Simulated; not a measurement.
Runs of the program on YbNi2. Symmetry: Fd-3m, No. 227, cubic system. The conventional cell has a = 7.099 Å, b = 7.099 Å, c = 7.099 Å, α = 90.00°, β = 90.00°, γ = 90.00°. Around Yb (site symmetry -43m) lie 12 Ni at 2.94 Å and 4 Yb at 3.07 Å. Around Ni (site symmetry -3m) lie 6 Ni at 2.51 Å.

```csv
task,level,cutoff (eV),points for each segment of the path,gap on the mesh (eV),pressure (GPa),moment (μB),V0 of scaled cells (Å³/atom),B0 (GPa)
equation of state,PBE+D3(BJ),420,-,-,-,-,14.50,121
band structure,exchange-only PBE,420,14,none,19.4,0.56,-,-
equation of state,RPBE+D4,420,-,-,-,-,14.78,112
single point,PBE,500,-,none,(b),(a),-,-
```

Alike in all rows: potentials or basis built-in PAW; spin collinear, ferromagnetic start; cell as given; k mesh 7 × 7 × 7; smearing fermi-dirac 0.05 eV.

Fill in the values left out.

(a) 0.00; (b) 2.0.

Caveats: spin-orbit coupling is left out, which moves the levels of the heavy elements; without U or exact exchange the f levels are misplaced, which can close gaps and shift moments and volumes; the starting moments weren't kept (some runs); so large a pressure means that the cell lies far from this level's equilibrium, or that cutoff or potentials fall short (some runs); the PAW data sets come from PBE, with cores solved anew for the run's functional, which leaves a small shift of forces and pressure (some runs); the potentials were made for another functional, which shifts forces and pressure (some runs).

A k mesh can miss the band edges, and the runs leave out spin-orbit coupling on Yb.

A gap of «none» marks a metal or a gap under the smearing width.

Run times: 4 timed runs behind this (inputs of 6 atoms) needed 41 s to 3.8 min of wall time each, on 2 threads of Arm Neoverse V2. For example: PBE single point, 41 s; RPBE+D4 equation of state, 3.8 min; PBE+D3(BJ) equation of state, 3.8 min. The times give a sense of scale, and aren't a controlled comparison. The hosts were shared with other jobs. The program was a development build.
